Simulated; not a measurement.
AlGaN2: enthalpy against pressure

AlGaN2, P3m1, a = 3.119 Å, c = 5.052 Å. The structure is a Materials Project entry; whether it is the stable form wasn't checked. The program: LDA, PAW, 420 eV, Γ-centred 12×12×6 mesh on 4 atoms, Gaussian smearing 0.02 eV; no spin polarisation. Cell and atoms are relaxed at each pressure, and no other structure is tried, so the rows at high pressure may lie past a change of phase. y is the enthalpy over the state at zero pressure; there V0 = 10.644 Å³/atom. The pressures are the targets, met within 0.06 GPa.

| P (GPa) | y (eV/atom) |
| --- | --- |
| -3.0 | -0.2008 |
| 0.0 | 0.0000 |
| 3.0 | 0.1979 |
| 8.0 | 0.5218 |
| 15.0 | ? |
| 30.0 | 1.8751 |
| 60.0 | 3.5794 |

Question: Fit y = c1 P + c2 P² + c3 P³ to the other rows, say what c1 and c2 mean, and predict the missing value.

Answer: Least squares on the rows shown. y = 0.066391 P − 0.00014700 P² + 5.7941×10⁻⁷ P³. Since dH/dP = V, c1 is V0: 0.066391 eV/GPa × 160.2 = 10.636 Å³ against 10.644; c2 = −V0/(2B0) gives B0 = 226 GPa, where a Birch–Murnaghan fit to the volumes of the same runs (not shown) gives 207 GPa: a cubic over this range folds the higher terms into c2. At P = 15.0 the fit asked for gives 0.9647 eV/atom. The run gave 0.9642 eV/atom, so the fit is 0.0005 eV/atom too high, a small miss on the scale of the series.

Time and hardware: 13 of the runs behind this (inputs of 4 atoms) took 5 to 27 s of wall time each (median 12 s), on one thread of Intel Xeon 6975P-C (Granite Rapids). Of these: LDA cell relaxation, 27 s. The hosts were shared with other jobs. The program was a development build.
